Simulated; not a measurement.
Mg2Ge:

```
CELL_PARAMETERS angstrom
0.00000 3.18900 3.18900
3.18900 0.00000 3.18900
3.18900 3.18900 0.00000
ATOMIC_POSITIONS crystal
Ge 0.00000 0.00000 0.00000
Mg 0.75000 0.75000 0.75000
Mg 0.25000 0.25000 0.25000
```

| Property | Result |
| --- | --- |
| Program | unnamed code |
| Task | relaxation of cell and atoms |
| Functional | PBE |
| Dispersion | D3(BJ) |
| Potentials or basis | built-in PAW |
| Cutoff | 420 eV (not typed: the program's choice for these potentials) |
| k mesh | 7 × 7 × 7 |
| Occupations | fermi-dirac, width 0.05 eV |
| Spin | no spin polarisation |

At the start: volume 21.62 Å³/atom.

How do energy, volume and symmetry change on relaxing?

It ends after 4 steps and the volume is 21.07 Å³/atom (-2.5 %); space group Fm-3m (No. 225, to 0.05 Å).

Step by step:
```csv
step,energy change (eV),largest force (eV/Å),volume (Å³)
1,0.0000,0.0000,64.86
2,-0.0070,0.0000,62.84
3,-0.0073,0.0000,63.21
4,-0.0072,0.0000,63.21
```

Final structure:
```
Ge Mg
1.0
     0.00000    3.16176    3.16176
     3.16176    0.00000    3.16176
     3.16176    3.16176    0.00000
Ge Mg
1 2
Direct
  0.00000 0.00000 0.00000
  0.75000 0.75000 0.75000
  0.25000 0.25000 0.25000
```

Caveat: the plane-wave basis is chosen anew once the cell has moved, so the energies of steps on either side of that aren't comparable.

A run of the PBE+D3(BJ) cell relaxation behind this (3 atoms in its input) needed 4.8 s of wall time on one thread of Intel Xeon at 2.3 GHz, with a peak memory of 0.36 GiB. The command was `dft run input.yaml --threads 1 --pin off --max-ram 3584MiB --backend cpu --events-out ev --progress --plain --runs-dir out`. The host was shared with other jobs. The program was a development build.
